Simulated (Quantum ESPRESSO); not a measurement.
# Ga (C2/c) in Quantum ESPRESSO: further runs

The runs below take Ga through single point, equation of state, with LDA.

Program: Quantum ESPRESSO 7.5. These are calculated values, not measurements. Logs are shortened: lines on timing, memory, paths and dates and some standing lists are left out, and cuts for length are marked.

## (1) The structure

The structure is monoclinic, space group C2/c (No. 15). Conventional cell: a = 2.766 Å, b = 8.053 Å, c = 3.332 Å, α = 90.00°, β = 92.02°, γ = 90.00°. Ga (site symmetry 2) is surrounded by 8 Ga at 2.69 to 2.92 Å.

This isn't the form of Ga at room conditions, which is orthorhombic.

## (2) Single point, LDA, 17.43 Å³/atom

Contents of pw.in:

```
&CONTROL
  calculation = 'scf'
  prefix = 'pwscf'
  outdir = './tmp'
  pseudo_dir = './pseudo'
  tprnfor = .true.
  tstress = .true.
  disk_io = 'nowf'
/
&SYSTEM
  ibrav = 0
  nat = 2
  ntyp = 1
  ecutwfc = 56
  ecutrho = 448
  nbnd = 27
  occupations = 'smearing'
  smearing = 'fd'
  degauss = 0.00367493
/
&ELECTRONS
  conv_thr = 4d-10
  electron_maxstep = 120
  mixing_beta = 0.5
/
ATOMIC_SPECIES
Ga    69.7230 ga_lda_v1.4.uspp.F.UPF
CELL_PARAMETERS angstrom
   1.3547675884   -3.9443034667    0.0000000000
   1.3547675884    3.9443034667    0.0000000000
  -0.1150499344    0.0000000000    3.2619526240
ATOMIC_POSITIONS crystal
Ga     0.1310000000    0.8690000000    0.7500000000
Ga     0.8690000000    0.1310000000    0.2500000000
K_POINTS automatic
8 8 7 0 0 0
```

Potentials or basis: GBRV 1.5 LDA.

Command:

```console
> OMP_NUM_THREADS=1 mpirun -n 2 pw.x -nk 2 -in pw.in > pw.out
```

pw.out:

```text
This program is part of the open-source Quantum ESPRESSO suite
     for quantum simulation of materials; please cite
[... 13 lines left out ...]
     --------------------
     sticks:   dense  smooth     PW     G-vecs:    dense   smooth      PW
     Sum        1359     687    227                37679    13349    2649

     Using Slab Decomposition

     bravais-lattice index     =            0
     lattice parameter (alat)  =       7.8811  a.u.
     unit-cell volume          =     235.2553 (a.u.)^3
     number of atoms/cell      =            2
     number of atomic types    =            1
     number of electrons       =        38.00
     number of Kohn-Sham states=           27
     kinetic-energy cutoff     =      56.0000  Ry
     charge density cutoff     =     448.0000  Ry
     scf convergence threshold =      4.0E-10
     mixing beta               =       0.5000
     number of iterations used =            8  plain     mixing
     Exchange-correlation=  SLA  PZ   NOGX NOGC
                           (   1   1   0   0   0   0   0)

     celldm(1)=   7.881070  celldm(2)=   0.000000  celldm(3)=   0.000000
     celldm(4)=   0.000000  celldm(5)=   0.000000  celldm(6)=   0.000000

     crystal axes: (cart. coord. in units of alat)
               a(1) = (   0.324847  -0.945767   0.000000 )
               a(2) = (   0.324847   0.945767   0.000000 )
               a(3) = (  -0.027587   0.000000   0.782152 )

     reciprocal axes: (cart. coord. in units 2 pi/alat)
               b(1) = (  1.539187 -0.528672  0.054288 )
               b(2) = (  1.539187  0.528672  0.054288 )
               b(3) = ( -0.000000  0.000000  1.278523 )

     PseudoPot. # 1 for Ga read from file:
     ga_lda_v1.4.uspp.F.UPF
     Pseudo is Ultrasoft + core correction, Zval = 19.0
     Generated by new atomic code, or converted to UPF format
     Using radial grid of  871 points,  6 beta functions with:
                l(1) =   0
                l(2) =   0
                l(3) =   1
                l(4) =   1
                l(5) =   2
                l(6) =   2
     Q(r) pseudized with  8 coefficients,  rinner =    1.250   1.250   1.250
                                                       1.250   1.250

     atomic species   valence    mass     pseudopotential
     Ga               19.00    69.72300     Ga( 1.00)

      4 Sym. Ops., with inversion, found ( 2 have fractional translation)

   Cartesian axes

     site n.     atom                  positions (alat units)
         1        Ga     tau(   1) = (   0.3041567   0.6979758   0.5866142  )
         2        Ga     tau(   2) = (   0.3179500  -0.6979758   0.1955381  )

     number of k points=   129  Fermi-Dirac smearing, width (Ry)=  0.0037

     Number of k-points >= 100: set verbosity='high' to print them.

     Dense  grid:    37679 G-vectors     FFT dimensions: (  54,  54,  48)

     Smooth grid:    13349 G-vectors     FFT dimensions: (  40,  40,  30)

     Check: negative core charge=   -0.000001

     Initial potential from superposition of free atoms

     starting charge      36.0000, renormalised to      38.0000
     Starting wfcs are   24 randomized atomic wfcs +    3 random wfcs

     Self-consistent Calculation

     iteration #  1     ecut=    56.00 Ry     beta= 0.50
     Davidson diagonalization with overlap
     ethr =  1.00E-02,  avg # of iterations =  5.8

     total energy              =    -821.10646626 Ry
     estimated scf accuracy    <      18.15342053 Ry

     iteration #  2     ecut=    56.00 Ry     beta= 0.50
     Davidson diagonalization with overlap
     ethr =  1.00E-02,  avg # of iterations =  2.3

     total energy              =    -829.71561425 Ry
     estimated scf accuracy    <       4.51069844 Ry

     iteration #  3     ecut=    56.00 Ry     beta= 0.50
     Davidson diagonalization with overlap
     ethr =  1.00E-02,  avg # of iterations =  2.0

     total energy              =    -829.81817101 Ry
     estimated scf accuracy    <       0.50310153 Ry

     iteration #  4     ecut=    56.00 Ry     beta= 0.50
     Davidson diagonalization with overlap
     ethr =  1.32E-03,  avg # of iterations =  2.0

     total energy              =    -829.94558998 Ry
     estimated scf accuracy    <       0.00256340 Ry

     iteration #  5     ecut=    56.00 Ry     beta= 0.50
     Davidson diagonalization with overlap
     ethr =  6.75E-06,  avg # of iterations =  5.2

     total energy              =    -829.94648681 Ry
     estimated scf accuracy    <       0.00223618 Ry

     iteration #  6     ecut=    56.00 Ry     beta= 0.50
     Davidson diagonalization with overlap
     ethr =  5.88E-06,  avg # of iterations =  2.0

     total energy              =    -829.94678763 Ry
     estimated scf accuracy    <       0.00006361 Ry

     iteration #  7     ecut=    56.00 Ry     beta= 0.50
     Davidson diagonalization with overlap
     ethr =  1.67E-07,  avg # of iterations =  4.2

     total energy              =    -829.94682036 Ry
     estimated scf accuracy    <       0.00001353 Ry

     iteration #  8     ecut=    56.00 Ry     beta= 0.50
     Davidson diagonalization with overlap
     ethr =  3.56E-08,  avg # of iterations =  2.3

     total energy              =    -829.94682354 Ry
     estimated scf accuracy    <          6.5E-09 Ry

     iteration #  9     ecut=    56.00 Ry     beta= 0.50
     Davidson diagonalization with overlap
     ethr =  1.72E-11,  avg # of iterations =  5.0

     total energy              =    -829.94682357 Ry
     estimated scf accuracy    <       0.00000002 Ry

     iteration # 10     ecut=    56.00 Ry     beta= 0.50
     Davidson diagonalization with overlap
     ethr =  1.72E-11,  avg # of iterations =  2.0

     End of self-consistent calculation

     Number of k-points >= 100: set verbosity='high' to print the bands.

     the Fermi energy is    12.0669 ev

!    total energy              =    -829.94682358 Ry
     estimated scf accuracy    <          4.0E-12 Ry
     smearing contrib. (-TS)   =      -0.00054876 Ry
     internal energy E=F+TS    =    -829.94627481 Ry

     The total energy is F=E-TS. E is the sum of the following terms:
     one-electron contribution =    -658.54824205 Ry
     hartree contribution      =     345.62417157 Ry
     xc contribution           =     -95.47562634 Ry
     ewald contribution        =    -421.54657799 Ry

     convergence has been achieved in  10 iterations

     Forces acting on atoms (cartesian axes, Ry/au):

     atom    1 type  1   force =     0.00000000   -0.00722751   -0.00000000
     atom    2 type  1   force =    -0.00000000    0.00722751    0.00000000

     Total force =     0.010221     Total SCF correction =     0.000008

     Computing stress (Cartesian axis) and pressure

          total   stress  (Ry/bohr**3)                   (kbar)     P=       -2.11
  -0.00016119   0.00000000  -0.00009584          -23.71        0.00      -14.10
   0.00000000   0.00005032  -0.00000000            0.00        7.40       -0.00
  -0.00009584  -0.00000000   0.00006777          -14.10       -0.00        9.97

=------------------------------------------------------------------------------=
   JOB DONE.
=------------------------------------------------------------------------------=
```

It took 22 s on 2 MPI ranks of AMD EPYC 9R45 (Zen 5), shared host; peak memory 0.32 GiB.

What came out:

| Quantity | Value |
| --- | --- |
| Free energy | -11292.0018 eV |
| Pressure | -0.2 GPa |
| Largest force | 0.186 eV/Å |
| Band gap on the k mesh | none (metal or under the smearing width) |

## (3) Single point, LDA, 17.80 Å³/atom

pw.in, as its differences from that of step 2:

```diff
@@ -28,5 +28,5 @@
 CELL_PARAMETERS angstrom
-   1.3547675884   -3.9443034667    0.0000000000
-   1.3547675884    3.9443034667    0.0000000000
-  -0.1150499344    0.0000000000    3.2619526240
+   1.3643085195   -3.9720811669    0.0000000000
+   1.3643085195    3.9720811669    0.0000000000
+  -0.1158601719    0.0000000000    3.2849248782
 ATOMIC_POSITIONS crystal
```

Potentials or basis: GBRV 1.5 LDA.

Command:

```console
> OMP_NUM_THREADS=1 mpirun -n 2 pw.x -nk 2 -in pw.in > pw.out
```

Wall time 23 s (2 MPI ranks of AMD EPYC 9R45 (Zen 5), shared host); peak memory 0.34 GiB.

Results (log left out):

* Free energy: -11291.9985 eV
* Pressure: -1.4 GPa
* Largest force: 0.176 eV/Å
* Band gap on the k mesh: none (metal or under the smearing width)

## (4) Single point, LDA, 18.17 Å³/atom

pw.in, as its differences from that of step 3:

```diff
@@ -28,5 +28,5 @@
 CELL_PARAMETERS angstrom
-   1.3643085195   -3.9720811669    0.0000000000
-   1.3643085195    3.9720811669    0.0000000000
-  -0.1158601719    0.0000000000    3.2849248782
+   1.3737178411   -3.9994756958    0.0000000000
+   1.3737178411    3.9994756958    0.0000000000
+  -0.1166592328    0.0000000000    3.3075802485
 ATOMIC_POSITIONS crystal
```

Command:

```console
> OMP_NUM_THREADS=1 mpirun -n 2 pw.x -nk 2 -in pw.in > pw.out
```

It took 24 s on 2 MPI ranks of AMD EPYC 9R45 (Zen 5), shared host; peak memory 0.34 GiB.

Results (log left out):

- Free energy: -11291.9898 eV
- Pressure: -2.5 GPa
- Largest force: 0.166 eV/Å
- Band gap on the k mesh: none (metal or under the smearing width)

## (5) Single point, LDA, 18.54 Å³/atom

pw.in, as its differences from that of step 4:

```diff
@@ -28,5 +28,5 @@
 CELL_PARAMETERS angstrom
-   1.3737178411   -3.9994756958    0.0000000000
-   1.3737178411    3.9994756958    0.0000000000
-  -0.1166592328    0.0000000000    3.3075802485
+   1.3830000000   -4.0265000000    0.0000000000
+   1.3830000000    4.0265000000    0.0000000000
+  -0.1174474948    0.0000000000    3.3299294416
 ATOMIC_POSITIONS crystal
```

Command:

```console
> OMP_NUM_THREADS=1 mpirun -n 2 pw.x -nk 2 -in pw.in > pw.out
```

It took 22 s on 2 MPI ranks of AMD EPYC 9R45 (Zen 5), shared host; peak memory 0.34 GiB.

It converged, with:

```yaml
Free_energy: -11291.9765 eV
Pressure: -3.5 GPa
Largest_force: 0.156 eV/Å
Band_gap_on_the_k_mesh: none (metal or under the smearing width)
```

## (6) Single point, LDA, 18.91 Å³/atom

pw.in, as its differences from that of step 5:

```diff
@@ -28,5 +28,5 @@
 CELL_PARAMETERS angstrom
-   1.3830000000   -4.0265000000    0.0000000000
-   1.3830000000    4.0265000000    0.0000000000
-  -0.1174474948    0.0000000000    3.3299294416
+   1.3921592073   -4.0531663400    0.0000000000
+   1.3921592073    4.0531663400    0.0000000000
+  -0.1182253154    0.0000000000    3.3519825971
 ATOMIC_POSITIONS crystal
```

Potentials or basis: GBRV 1.5 LDA.

Command:

```console
> OMP_NUM_THREADS=1 mpirun -n 2 pw.x -nk 2 -in pw.in > pw.out
```

It took 22 s on 2 MPI ranks of AMD EPYC 9R45 (Zen 5), shared host; peak memory 0.36 GiB.

The run converged. Its results:

| Item | Value |
| --- | --- |
| Free energy | -11291.9590 eV |
| Pressure | -4.3 GPa |
| Largest force | 0.147 eV/Å |
| Band gap on the k mesh | none (metal or under the smearing width) |

## (7) Single point, LDA, 19.28 Å³/atom

pw.in, as its differences from that of step 6:

```diff
@@ -28,5 +28,5 @@
 CELL_PARAMETERS angstrom
-   1.3921592073   -4.0531663400    0.0000000000
-   1.3921592073    4.0531663400    0.0000000000
-  -0.1182253154    0.0000000000    3.3519825971
+   1.4011994555   -4.0794863395    0.0000000000
+   1.4011994555    4.0794863395    0.0000000000
+  -0.1189930338    0.0000000000    3.3737493278
 ATOMIC_POSITIONS crystal
```

Command:

```console
> OMP_NUM_THREADS=1 mpirun -n 2 pw.x -nk 2 -in pw.in > pw.out
```

Run time: 27 s. Hardware: 2 MPI ranks of AMD EPYC 9R45 (Zen 5), shared host; peak memory 0.36 GiB.

Results (log left out):

- Free energy: -11291.9378 eV
- Pressure: -5.0 GPa
- Largest force: 0.139 eV/Å
- Band gap on the k mesh: none (metal or under the smearing width)

## (8) Single point, LDA, 19.66 Å³/atom

pw.in, as its differences from that of step 7:

```diff
@@ -28,5 +28,5 @@
 CELL_PARAMETERS angstrom
-   1.4011994555   -4.0794863395    0.0000000000
-   1.4011994555    4.0794863395    0.0000000000
-  -0.1189930338    0.0000000000    3.3737493278
+   1.4101245334   -4.1054710295    0.0000000000
+   1.4101245334    4.1054710295    0.0000000000
+  -0.1197509717    0.0000000000    3.3952387564
 ATOMIC_POSITIONS crystal
```

Command:

```console
> OMP_NUM_THREADS=1 mpirun -n 2 pw.x -nk 2 -in pw.in > pw.out
```

It took 26 s on 2 MPI ranks of AMD EPYC 9R45 (Zen 5), shared host; peak memory 0.36 GiB.

Results (log left out):

```
Free energy            : -11291.9134 eV
Pressure               : -5.7 GPa
Largest force          : 0.131 eV/Å
Band gap on the k mesh : none (metal or under the smearing width)
```

## (9) Equation of state, LDA

Potentials or basis: GBRV 1.5 LDA.

No new run: the results of the series are fitted here.

Results:

```
Equilibrium volume                        : 17.40 Å³/atom (rough: see the caveat)
Bulk modulus at fixed shape and positions : 61 GPa (rough)
```

Energy against volume, from the lowest point:
```csv
volume (Å³/atom),energy (meV/atom)
17.431,0.00
17.801,1.67
18.172,5.99
18.543,12.66
18.914,21.41
19.285,31.98
19.656,44.21
```

Caveat: the minimum lies near or beyond the end of the volumes run; the cell was scaled at fixed shape and fractional positions, which overstates the stiffness of a crystal with free parameters, most of all of layers and chains.
